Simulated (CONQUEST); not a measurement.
# AlAs (F-43m) in CONQUEST: notebook

The runs below take AlAs through equation of state, with PBE.

Program: CONQUEST 1.3. These are calculated values, not measurements. Logs are shortened: lines on timing, memory, paths and dates and some standing lists are left out, and cuts for length are marked.

**1. The crystal as given**

The structure is cubic, space group F-43m (No. 216). The conventional cell has a = 5.661 Å, b = 5.661 Å, c = 5.661 Å, α = 90.00°, β = 90.00°, γ = 90.00°. As (site symmetry -43m) is surrounded by 4 Al at 2.45 Å. Al (site symmetry -43m) has 4 As at 2.45 Å as nearest neighbours.

**2. Equation of state, PBE, 21.31 Å³/atom (volume scaled by 0.94)**

File Conquest_input:

```
IO.Title AlAs
IO.Coordinates coords.dat
IO.FractionalAtomicCoords T
IO.Iprint 2
IO.Iprint_init 1
General.NumberOfSpecies 2
General.PseudopotentialType hamann
AtomMove.TypeOfRun static
AtomMove.FullStress T
Grid.PointsAlongX 40
Grid.PointsAlongY 40
Grid.PointsAlongZ 60
DM.SolutionMethod diagon
Diag.MPMesh T
Diag.GammaCentred T
Diag.MPMeshX 7
Diag.MPMeshY 7
Diag.MPMeshZ 5
Diag.kT 0.00183747
minE.SCTolerance 1e-6
SC.MaxIters 100
IO.AtomChargeOutput T
%block ChemicalSpeciesLabel
1 74.920 As
2 26.980 Al
%endblock
```

File coords.dat:

```
    7.4097626748     0.0000000000     0.0000000000
    0.0000000000     7.4097626748     0.0000000000
    0.0000000000     0.0000000000    10.4789868686
4
  0.0000000000   0.5000000000   0.2500000000 1 T T T
  0.5000000000   0.0000000000   0.7500000000 1 T T T
  0.0000000000   0.0000000000   0.0000000000 2 T T T
  0.5000000000   0.5000000000   0.5000000000 2 T T T
```

Potentials or basis: PseudoDojo NC PBE, SZP, grid of 40 × 40 × 60 points.

On the command line:

```
> Conquest
```

What it wrote:

```text
Simulation cell dimensions:     7.4098 a0 x     7.4098 a0 x    10.4790 a0

      Atomic coordinates (a0)
         Atom         X         Y         Z  Species
            1    0.0000    3.7049    2.6197        1
            2    3.7049    0.0000    7.8592        1
            3    0.0000    0.0000    0.0000        2
            4    3.7049    3.7049    5.2395        2

         Monkhorst-Pack mesh:   7 x   7 x   5 gamma-centred
        This calculation includes non-local pseudopotentials,
         with a maximum core radius of      8.23709393

    Job title: AlAs
    Job to be run: static calculation

    Ground state search:
      Support functions represented with PAO basis
      1:1 PAO to SF mapping
      Non-spin-polarised electrons
      Solving for the K matrix using diagonalisation
      Using Fermi-Dirac smearing

    Integration grid size:     40 x   40 x   60

    Integration grid spacing:  0.185 a0 x 0.185 a0 x 0.175 a0

    Number of species:  2
    --------------------------------------------------------
    |   #  mass (au)  Charge (e)  SF Rad (a0)  NSF  Label  |
    --------------------------------------------------------
    |   1     74.920      15.000        7.225   14  As     |
    |   2     26.980       3.000        8.521    9  Al     |
    --------------------------------------------------------
          SCF tolerance:                 0.00000100
          SCF iterations:               100

    The functional used will be GGA PBE96

           radial cut-off to be used is taken to be max PAO cut-off radius for this species:    6.962356

           greatest ang. mom. for making density from PAOs:  2

           radial cut-off to be used is taken to be max PAO cut-off radius for this species:    8.237094

           greatest ang. mom. for making density from PAOs:  2
    Minimum blocs/proc is     1500. Maximum blocs/proc is     1500
    set_atom_dens: In set_atomic_density, electrons :      36.000000000000
 matrix_size & matrix_size_padH =           46          46

    Screened ion int: energy:    -164.979002193810 Ha

    new_SC_potl: Starting.  Tolerance:  0.10000E-05

    PulayMixSC: Starting Pulay mixing, A_up =  0.500 A_dn =  0.500
    PulayMixSC: Spin non-polarised calculation.
          Harris-Foulkes Energy            :      -216.764019103407009 Ha
          (TS=0 as O(N) or entropic contribution is negligible)
          DFT Total Energy                 :      -216.751390017942128 Ha
          Total number of electrons        :        36.000000000001748
    PulayMixSC: Pulay iteration     1 residual:              0.22012E-02
          Harris-Foulkes Energy            :      -216.756633821270725 Ha
          (TS=0 as O(N) or entropic contribution is negligible)
          DFT Total Energy                 :      -216.756212133754019 Ha
          Total number of electrons        :        36.000010151505791
    PulayMixSC: Pulay iteration     2 residual:              0.93163E-03
          Harris-Foulkes Energy            :      -216.756325175959887 Ha
          (TS=0 as O(N) or entropic contribution is negligible)
          DFT Total Energy                 :      -216.756336873200524 Ha
          Total number of electrons        :        36.000017587922159
    PulayMixSC: Pulay iteration     3 residual:              0.22322E-03
          Harris-Foulkes Energy            :      -216.756342664640727 Ha
          (TS=0 as O(N) or entropic contribution is negligible)
          DFT Total Energy                 :      -216.756341780814722 Ha
          Total number of electrons        :        36.000019779856423
    PulayMixSC: Pulay iteration     4 residual:              0.37781E-04
          Harris-Foulkes Energy            :      -216.756341969581911 Ha
          (TS=0 as O(N) or entropic contribution is negligible)
          DFT Total Energy                 :      -216.756341966119834 Ha
          Total number of electrons        :        36.000019921510003
    PulayMixSC: Pulay iteration     5 residual:              0.96497E-06
    PulayMixSC: Reached SCF tolerance of  0.96497E-06 after      5 iterations
      | Number of electrons      =        36.000020
      |* band energy as 2Tr[K.H] =       -36.111317866525546 Ha
      |  screened ion-ion energy =      -164.979002193810146 Ha
      |  Ha correction           =        -0.251303766218941 Ha
      |  XC correction           =       -15.414710611354343 Ha
      |* Harris-Foulkes energy   =      -216.756341969581911 Ha
      |* DFT total energy        =      -216.756341966119834 Ha
      |  estimated accuracy      =        -0.000000003462077 Ha

    force: Forces on atoms (Ha/a0)
    force:  Atom   X              Y              Z
    force:     1  -0.0000000000  -0.0000000000   0.0000000000
    force:     2  -0.0000000000  -0.0000000000  -0.0000000000
    force:     3  -0.0000000000   0.0000000000  -0.0000000000
    force:     4  -0.0000000000  -0.0000000000  -0.0000000000

    force: Maximum force :        0.00000000(Ha/a0) on atom         2 in z direction
    force: Force Residual:        0.00000000 Ha/a0
    force: Total stress:        -12.56468279     0.00000000     0.00000000 GPa
                             0.00000000   -12.56468279     0.00000000
                             0.00000000     0.00000000   -12.32097028
    force: Average pressure:     12.48344529 GPa

    force: Finished force
    get_E_and_F: Change in energy during last step of electronic optimisation:  0.69506E-06

    BIBLIOGRAPHY: Please consider citing the following references in the conquest.bib file

    CONQUEST:         Bowler2002pt, Miyazaki2004, Nakata2020
    Basis:            Bowler2019
    DM:               Bowler:2006xr
    Pseudopotentials: Hamann2013, Bowler2019
    XC functional:    Perdew1996
```

Run time: 32 s. Hardware: 1 thread of Intel Xeon Platinum 8488C (Sapphire Rapids), shared host; peak memory 0.6 GiB.

Results:

- Free energy: -5898.2405 eV
- Pressure: 12.5 GPa
- Band gap on the k mesh: 1.42 eV
- Mulliken charges: As -0.38; Al +0.38 e

Caveat: the atomic basis is small; Mulliken charges move with the basis; an odd mesh through Γ misses points on the zone boundary, where band edges often lie; the basis of atomic orbitals isn't converged, which shifts pressures, moduli and gaps; the run breaks the cell's symmetry a little.

**3. Equation of state, PBE, 21.77 Å³/atom (volume scaled by 0.96)**

Conquest_input is that of step 2.

File coords.dat:

```
    7.4619458214     0.0000000000     0.0000000000
    0.0000000000     7.4619458214     0.0000000000
    0.0000000000     0.0000000000    10.5527849821
4
  0.0000000000   0.5000000000   0.2500000000 1 T T T
  0.5000000000   0.0000000000   0.7500000000 1 T T T
  0.0000000000   0.0000000000   0.0000000000 2 T T T
  0.5000000000   0.5000000000   0.5000000000 2 T T T
```

Potentials or basis: PseudoDojo NC PBE, SZP, grid of 40 × 40 × 60 points.

On the command line:

```
> Conquest
```

Run time: 34 s. Hardware: 1 thread of Intel Xeon Platinum 8488C (Sapphire Rapids), shared host; peak memory 0.6 GiB.

It converged, with:

| Property | Result |
| --- | --- |
| Free energy | -5898.3698 eV |
| Pressure | 10.2 GPa |
| Band gap on the k mesh | 1.46 eV |
| Mulliken charges | As -0.37; Al +0.37 e |

Caveat: the atomic basis is small; Mulliken charges move with the basis; an odd mesh through Γ misses points on the zone boundary, where band edges often lie; the basis of atomic orbitals isn't converged, which shifts pressures, moduli and gaps; the run breaks the cell's symmetry a little.

**4. Equation of state, PBE, 22.22 Å³/atom (volume scaled by 0.98)**

Conquest_input is that of step 3.

File coords.dat:

```
    7.5134091431     0.0000000000     0.0000000000
    0.0000000000     7.5134091431     0.0000000000
    0.0000000000     0.0000000000    10.6255651095
4
  0.0000000000   0.5000000000   0.2500000000 1 T T T
  0.5000000000   0.0000000000   0.7500000000 1 T T T
  0.0000000000   0.0000000000   0.0000000000 2 T T T
  0.5000000000   0.5000000000   0.5000000000 2 T T T
```

On the command line:

```
> Conquest
```

Run time: 35 s. Hardware: 1 thread of Intel Xeon Platinum 8488C (Sapphire Rapids), shared host; peak memory 0.58 GiB.

It converged, with:

- Free energy: -5898.4746 eV
- Pressure: 8.3 GPa
- Band gap on the k mesh: 1.50 eV
- Mulliken charges: As -0.37; Al +0.37 e

Caveat: the atomic basis is small; Mulliken charges move with the basis; an odd mesh through Γ misses points on the zone boundary, where band edges often lie; the basis of atomic orbitals isn't converged, which shifts pressures, moduli and gaps; the run breaks the cell's symmetry a little.

**5. Equation of state, PBE, 22.67 Å³/atom**

Conquest_input is that of step 4.

File coords.dat:

```
    7.5641769610     0.0000000000     0.0000000000
    0.0000000000     7.5641769610     0.0000000000
    0.0000000000     0.0000000000    10.6973616463
4
  0.0000000000   0.5000000000   0.2500000000 1 T T T
  0.5000000000   0.0000000000   0.7500000000 1 T T T
  0.0000000000   0.0000000000   0.0000000000 2 T T T
  0.5000000000   0.5000000000   0.5000000000 2 T T T
```

On the command line:

```
> Conquest
```

Wall time 34 s (1 thread of Intel Xeon Platinum 8488C (Sapphire Rapids), shared host); peak memory 0.57 GiB.

It converged, with:

```yaml
Free_energy: -5898.5569 eV
Pressure: 6.4 GPa
Band_gap_on_the_k_mesh: 1.53 eV
Mulliken_charges: As -0.37; Al +0.37 e
```

Caveat: the atomic basis is small; Mulliken charges move with the basis; an odd mesh through Γ misses points on the zone boundary, where band edges often lie; the basis of atomic orbitals isn't converged, which shifts pressures, moduli and gaps; the run breaks the cell's symmetry a little.

**6. Equation of state, PBE, 23.13 Å³/atom (volume scaled by 1.02)**

Conquest_input is that of step 5.

File coords.dat:

```
    7.6142723080     0.0000000000     0.0000000000
    0.0000000000     7.6142723080     0.0000000000
    0.0000000000     0.0000000000    10.7682071656
4
  0.0000000000   0.5000000000   0.2500000000 1 T T T
  0.5000000000   0.0000000000   0.7500000000 1 T T T
  0.0000000000   0.0000000000   0.0000000000 2 T T T
  0.5000000000   0.5000000000   0.5000000000 2 T T T
```

Potentials or basis: PseudoDojo NC PBE, SZP, grid of 40 × 40 × 60 points.

On the command line:

```
> Conquest
```

Run time: 33 s. Hardware: 1 thread of Intel Xeon Platinum 8488C (Sapphire Rapids), shared host; peak memory 0.57 GiB.

Results (log left out):

```yaml
Free_energy: -5898.6207 eV
Pressure: 4.9 GPa
Band_gap_on_the_k_mesh: 1.57 eV
Mulliken_charges: As -0.37; Al +0.37 e
```

Caveat: the atomic basis is small; Mulliken charges move with the basis; an odd mesh through Γ misses points on the zone boundary, where band edges often lie; the basis of atomic orbitals isn't converged, which shifts pressures, moduli and gaps; the run breaks the cell's symmetry a little.

**7. Equation of state, PBE, 23.58 Å³/atom (volume scaled by 1.04)**

Conquest_input is that of step 6.

File coords.dat:

```
    7.6637170202     0.0000000000     0.0000000000
    0.0000000000     7.6637170202     0.0000000000
    0.0000000000     0.0000000000    10.8381325479
4
  0.0000000000   0.5000000000   0.2500000000 1 T T T
  0.5000000000   0.0000000000   0.7500000000 1 T T T
  0.0000000000   0.0000000000   0.0000000000 2 T T T
  0.5000000000   0.5000000000   0.5000000000 2 T T T
```

On the command line:

```
> Conquest
```

Wall time 30 s (1 thread of Intel Xeon Platinum 8488C (Sapphire Rapids), shared host); peak memory 0.55 GiB.

Results (log left out):

```yaml
Free_energy: -5898.6678 eV
Pressure: 3.4 GPa
Band_gap_on_the_k_mesh: 1.60 eV
Mulliken_charges: As -0.37; Al +0.37 e
```

Caveat: the atomic basis is small; Mulliken charges move with the basis; an odd mesh through Γ misses points on the zone boundary, where band edges often lie; the basis of atomic orbitals isn't converged, which shifts pressures, moduli and gaps; the run breaks the cell's symmetry a little.

**8. Equation of state, PBE, 24.04 Å³/atom (volume scaled by 1.06)**

Conquest_input is that of step 7.

File coords.dat:

```
    7.7125318206     0.0000000000     0.0000000000
    0.0000000000     7.7125318206     0.0000000000
    0.0000000000     0.0000000000    10.9071671007
4
  0.0000000000   0.5000000000   0.2500000000 1 T T T
  0.5000000000   0.0000000000   0.7500000000 1 T T T
  0.0000000000   0.0000000000   0.0000000000 2 T T T
  0.5000000000   0.5000000000   0.5000000000 2 T T T
```

On the command line:

```
> Conquest
```

Run time: 34 s. Hardware: 1 thread of Intel Xeon Platinum 8488C (Sapphire Rapids), shared host; peak memory 0.55 GiB.

It converged, with:

```yaml
Free_energy: -5898.6985 eV
Pressure: 2.0 GPa
Band_gap_on_the_k_mesh: 1.63 eV
Mulliken_charges: As -0.37; Al +0.37 e
```

Caveat: the atomic basis is small; Mulliken charges move with the basis; an odd mesh through Γ misses points on the zone boundary, where band edges often lie; the basis of atomic orbitals isn't converged, which shifts pressures, moduli and gaps; the run breaks the cell's symmetry a little.

**9. Equation of state, PBE**

Potentials or basis: PseudoDojo NC PBE, SZP, grid of 40 × 40 × 60 points.

No new run: the results of the series are fitted here.

What came out:

* Equilibrium volume: 24.96 Å³/atom (rough: see the caveat)
* Bulk modulus: 51 GPa (rough)

Energy against volume, from the lowest point:
```
volume (Å³/atom)  energy (meV/atom)
          21.314             114.49
          21.768              82.17
          22.221              55.97
          22.675              35.39
          23.128              19.46
          23.582               7.67
          24.035               0.00
```

Caveat: the minimum lies near or beyond the end of the volumes run; the atomic basis is small; the basis of atomic orbitals isn't converged, which shifts pressures, moduli and gaps.

**10. For comparison**

An earlier run on the cell as given: functional PBE; potentials or basis PseudoDojo NC PBE, DZP, grid cutoff 120 Ha; k mesh 7 × 7 × 5; occupations fermi-dirac, width 0.05 eV; no spin polarisation.

- Pressure: 3.2 GPa
- Band gap on the k mesh: 1.40 eV
- Mulliken charges: As -0.54; Al +0.54 e
